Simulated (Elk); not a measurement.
Hg: Fourier components of the all-electron density

```xyz
2
Lattice="3.4133 0.0000 0.0000 0.0000 5.4991 0.0000 -1.6999 0.0000 3.0241" Properties=species:S:1:pos:R:3 pbc="T T T"
Hg    0.8569    1.3748    2.4321
Hg    0.8565    4.1243    0.5920
```

Atoms are numbered in the order listed.

The cell is the one relaxed in the Materials Project (mp-975272), not relaxed further here; entries there can be hypothetical.

Spin–orbit coupling is left out, though it moves levels of the heavy atoms by tenths of an eV or more.

Level of theory: DFT, PBE, all-electron APW+lo, Dirac cores, scalar-relativistic bands (Elk 11.2.3 with local patches).

Numerical set-up: a Γ-centred 11×6×11 k mesh, Fermi–Dirac smearing of 0.0544 eV, R·Kmax = 8 on the mean sphere radius, lmax = 10, no spin polarisation; no run of a second program bears this one out, and levels, gaps and moments can depend on Elk's basis and start.

|F| is in electrons for the cell listed above (2 atoms), for atoms at rest (no thermal factor, no anomalous dispersion); h k l refer to that cell's reciprocal vectors, one member of each set of equal d and |F|.

| h k l | count | d (Å) | sin θ/λ (1/Å) | F modulus (e) |
| --- | --- | --- | --- | --- |
| 0 1 0 | 2 | 5.4991 | 0.091 | 0.00 |
| 0 0 1 | 2 | 3.0241 | 0.165 | 47.36 |
| 1 0 0 | 2 | 2.9755 | 0.168 | ? |
| 1 0 -1 | 2 | 2.9697 | 0.168 | 81.08 |
| 0 2 0 | 2 | 2.7496 | 0.182 | 138.97 |
| 0 1 1 | 4 | 2.6499 | 0.189 | 129.92 |
| 1 -1 0 | 4 | 2.6169 | 0.191 | 111.98 |
| 1 1 -1 | 4 | 2.6131 | 0.191 | 112.49 |
| 0 2 1 | 4 | 2.0344 | 0.246 | 42.96 |
| 1 2 0 | 4 | 2.0194 | 0.248 | 74.36 |
| 1 2 -1 | 4 | 2.0176 | 0.248 | ? |
| 0 3 0 | 2 | 1.8330 | 0.273 | 0.00 |
| 1 0 1 | 2 | 1.7376 | 0.288 | 117.38 |
| 1 0 -2 | 2 | 1.7342 | 0.288 | 117.53 |
| 2 0 -1 | 2 | 1.7066 | 0.293 | 121.28 |
| 1 1 1 | 4 | 1.6569 | 0.302 | 32.90 |
| 1 -1 -2 | 4 | 1.6539 | 0.302 | 32.08 |
| 2 1 -1 | 4 | 1.6300 | 0.307 | 0.83 |
| 0 3 1 | 4 | 1.5676 | 0.319 | 110.73 |
| 1 -3 0 | 4 | 1.5607 | 0.320 | 95.55 |
| 1 3 -1 | 4 | 1.5598 | 0.321 | 96.00 |
| 0 0 2 | 2 | 1.5121 | 0.331 | 89.95 |
| 2 0 0 | 2 | 1.4877 | 0.336 | 37.69 |
| 2 0 -2 | 2 | 1.4849 | 0.337 | 39.17 |
| 1 2 1 | 4 | 1.4689 | 0.340 | 110.07 |
| 1 2 -2 | 4 | 1.4668 | 0.341 | 110.22 |
| 0 1 -2 | 4 | 1.4580 | 0.343 | 71.88 |
| 2 -2 -1 | 4 | 1.4500 | 0.345 | 113.84 |
| 2 -1 0 | 4 | 1.4361 | 0.348 | 107.14 |
| 2 1 -2 | 4 | 1.4335 | 0.349 | ? |

(1) Fill in the row 2 1 -2.

(2) Fill in the row 1 0 0.

(3) Fill in the row 1 2 -1.

(4) What is F(000)?

Answers

(1) |F| = 106.53 e.

(2) |F| = 81.92 e.

(3) |F| = 73.61 e.

(4) The number of electrons in the cell, 160.

Time and hardware: the Elk run behind this (2 atoms in its input) took 3.7 min of wall time on one thread (processor not recorded).
